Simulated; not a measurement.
**TaC (Fm-3m) as a metal**

```xyz
2
Lattice="0.0000 2.2312 2.2312 2.2312 0.0000 2.2312 2.2312 2.2312 0.0000" Properties=species:S:1:pos:R:3 pbc="T T T"
Ta    0.0000    0.0000    0.0000
C     2.2312    2.2312    2.2312
```

Unless marked otherwise, the numbers come from r²SCAN, all-electron LAPW, scalar-relativistic. k mesh 16×16×16, fine mesh 20×20×20, Fermi-Dirac smearing of 0.100 eV, basis error target 1 meV/atom. The cell was relaxed by PAW under this functional.

Levels and slopes are solved on a 20×20×20 mesh, and each state is taken as quadratic over its cell.

Question: What is the density of states at the Fermi level, and which bare Sommerfeld coefficient follows?

Answer: N(E_F) = 0.298 states/eV/atom (both spins), so γ = (π²/3) k_B² N(E_F) = 0.703 mJ/(mol-atom K²) without electron-phonon or spin-fluctuation enhancement.

Question: What Drude plasma energy and σ/τ do the band velocities give?

Answer: (ħω_p,α)² = (e²/ε₀VN_k) Σ_nkσ (∂E/∂k_α)² δ(E − E_F) gives ħω_p = (8.49, 8.49, 8.49) eV along x, y, z, and σ/τ = ε₀ω_p² = 14.7×10²⁰ Ω⁻¹m⁻¹s⁻¹ along x. Weighted by the density of states, the mean Fermi speed is 1×10⁶ m/s; the surface has an area of 21.9 Å⁻² for each spin direction.

Question: Which bands cross the Fermi level, and what do they carry?

Answer: 

| band | filled part | N (states/eV/cell) | speed (10⁶ m/s) | 5th to 95th percentile | area (Å⁻²) | filling |
| --- | --- | --- | --- | --- | --- | --- |
| 1 | 0.48 | 0.512 | 1.04 | 0.70 to 1.16 | 19.5 | partly filled |
| 2 | 0.02 | 0.0651 | 0.822 | 0.67 to 1.09 | 1.97 | nearly empty |
| 3 | 0.00 | 0.0197 | 0.669 | 0.50 to 0.88 | 0.485 | nearly empty |

Question: Map the plane k₃ = 0 of the mesh: how many bands lie under the Fermi level at each point, counted from the least on the plane?

Answer: k₁ runs to the right and k₂ upwards, each from −½ to ½ with 0 in the middle (the axes needn't be at right angles):
```
11111000000000111111
11110000000001111111
11100000000001111111
11000000000011111111
10000000000111111111
00000001112111111111
00000011112211111110
00000011122211111000
00000011223322110000
00000022233322200000
00000112233221100000
00001111122211100000
00111111122111100000
01111111112111000000
11111111110000000000
11111111100000000001
11111111000000000011
11111111000000000111
11111110000000001111
11111100000000011111
```

Question: On PAW files the program sums the optical response inside the mesh cells, interband lines and its own Drude term. Where does ε₁ rise through zero (a sharp plasmon if ε₂ is small there), and how much light is reflected?

Answer: 

```
Fine mesh                         : 20, 20, 20
Window top                        : 20 eV
Line width                        : 0.15 eV
Drude damping                     : 0.1 eV
ε₁ rises through zero at x        : 2.72, 6.55, 8.69 eV
ε₂ there x                        : 5.59, 8.65, 6.15
Plasma energy (x, y, z)           : 8.43, 8.43, 8.43 eV
Reflectivity at 1 eV, x-polarised : 0.9266
Reflectivity at 2 eV, x-polarised : 0.6716
Reflectivity at 3 eV, x-polarised : 0.2681
```

The plasma energy here is the program's own sum at the run's smearing; it differs from the value above by up to 1 %, through mesh and smearing.

Question: What does PAW give for the same cell?

Answer: N(E_F) = 0.298 states/eV/atom and ħω_p,x = 8.50 eV.

Limits of these numbers: no spin-orbit coupling on heavy atoms; these sums move with the mesh, by several per cent and more for small sheets; frozen-core PAW files fitted under PBE, their cores solved anew for the functional of the run.

Run times: of two timed runs behind this (r2SCAN band structure; inputs of 2 atoms), the shorter took 35 s of wall time and the longer 1.7 min, on one thread of Intel Xeon 6975P-C (Granite Rapids). Launch command: `dft run input.yaml --threads 1 --pin off --max-ram 3072MiB --backend cpu --events-out ev --progress --plain --runs-dir out`. The hosts were shared, and the program was a development build.
